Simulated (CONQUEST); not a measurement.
## YSi in CONQUEST: convergence with k mesh

Input of the first run (k mesh 1 × 1 × 1); the others differ in this setting and in those tied to it:

The input Conquest_input:

```
IO.Title YSi
IO.Coordinates coords.dat
IO.FractionalAtomicCoords T
IO.Iprint 2
IO.Iprint_init 1
General.NumberOfSpecies 2
General.PseudopotentialType hamann
AtomMove.TypeOfRun static
AtomMove.FullStress T
Grid.GridCutoff 120
DM.SolutionMethod diagon
Diag.MPMesh T
Diag.GammaCentred T
Diag.MPMeshX 1
Diag.MPMeshY 1
Diag.MPMeshZ 1
Diag.kT 0.00183747
minE.SCTolerance 1e-6
SC.MaxIters 100
IO.AtomChargeOutput T
%block ChemicalSpeciesLabel
1 88.910 Y
2 28.090 Si
%endblock
```

coords.dat

```
    7.2445578929     0.0000000000     0.0000000000
    0.0000000000     8.1004962831     0.0000000000
    0.0000000000     0.0000000000    19.9697708807
8
  0.2506440000   0.0048820000   0.1388910000 1 T T T
  0.2506440000   0.5048820000   0.6388910000 1 T T T
  0.7437610000   0.4982190000   0.3640810000 1 T T T
  0.7437610000   0.9982190000   0.8640810000 1 T T T
  0.2433760000   0.0048390000   0.4276320000 2 T T T
  0.2433760000   0.5048390000   0.9276320000 2 T T T
  0.7358210000   0.0079820000   0.5771760000 2 T T T
  0.7358210000   0.5079820000   0.0771760000 2 T T T
```

Potentials or basis: PseudoDojo NC PBE, SZP, grid cutoff 120 Ha.

The run is started by

```bash
$ OMP_NUM_THREADS=1 Conquest
```

The cell isn't the ideal one: atoms moved at random.

The cell is a database's computed one.

Hardware: 1 thread of Intel(R) Xeon(R) 6975P-C (Granite Rapids), with other jobs on the host.

```tsv
k mesh	energy less the tightest run, at zero smearing (meV/atom)	pressure (GPa)	largest force (eV/Å)	gap on the mesh (eV)	SCF cycles	CPU time (s)	peak memory (GiB)
1 × 1 × 1	1183.64	1.88	5.114	0.116	10	39	1.1
2 × 2 × 1	15.25	2.13	0.458	0.000	8	37	1.1
3 × 2 × 1	20.39	2.57	0.543	0.000	8	37	1.1
3 × 3 × 1	27.92	2.81	0.657	0.000	8	37	1.1
4 × 4 × 2	-11.25	2.53	0.699	0.000	8	44	1.1
5 × 5 × 2	8.68	2.62	0.705	0.000	8	47	1.1
6 × 5 × 2	6.76	2.60	0.702	0.000	8	51	1.1
7 × 6 × 3	4.35	2.58	0.710	0.000	8	59	1.1
9 × 8 × 3	0.48	2.55	0.725	0.000	8	74	1.1
10 × 9 × 4	0.00	2.56	0.730	0.000	8	110	1.1
```

Against the tightest run, the energy stays within 1 meV/atom from 9 × 8 × 3 on; the pressure stays within 0.1 GPa from 4 × 4 × 2 on; the gap on the mesh stays within 0.01 eV from 2 × 2 × 1 on. Not settled before the last step: the largest force (to 0.005 eV/Å). Meshes of other sizes hit other points, so gaps and Fermi surfaces needn't settle smoothly. The tightest run that finished is the yardstick and may itself not be fully converged.

Caveat, for the tightest run too: the atomic basis is small; the basis of atomic orbitals isn't converged, which shifts pressures, moduli and gaps.
